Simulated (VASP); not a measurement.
ZnNi, 2 atoms in the cell. It takes space group Pm-3m (No. 221, cubic). Conventional cell: a = 2.889 Å, b = 2.889 Å, c = 2.889 Å, α = 90.00°, β = 90.00°, γ = 90.00°. Around Zn (site symmetry m-3m) lie 8 Ni at 2.50 Å. Ni (site symmetry m-3m) is surrounded by 8 Zn at 2.50 Å. The cell comes from a database or a generator and needn't be the stable form of this composition.

| Quantity | Value |
| --- | --- |
| Program | VASP 6.6.1 |
| Task | electric field gradients |
| Functional | r2SCAN |
| Potentials or basis | VASP PAW PBE potentials, release 64 (Zn, Ni) |
| Cutoff | 520 eV |
| k mesh | 13 × 13 × 13 |
| Occupations | fermi-dirac, width 0.08 eV |
| Spin | no spin polarisation |
| Dipole correction | no |
| Further INCAR settings | ALGO = Normal; EDIFF = 1e-08; NBANDS = 18 |

Potentials or basis: VASP PAW PBE potentials, release 64 (Zn, Ni).

The run is started by

```bash
$ cat potpaw_PBE.64/Zn/POTCAR potpaw_PBE.64/Ni/POTCAR > POTCAR
$ cp INCAR.step1 INCAR
$ mpirun -np 1 vasp_std > vasp.out
$ cp INCAR.step2 INCAR
$ mpirun -np 1 vasp_std > vasp.out
```

Hardware: 1 thread of Intel(R) Xeon(R) Platinum 8559C (Emerald Rapids) (shared host).

Estimate the wall time of this run.

It took 57 s on 1 thread of Intel(R) Xeon(R) Platinum 8559C (Emerald Rapids), on a shared host, peak memory 0.16 GiB. Counts: scf iterations 11, k points 84.
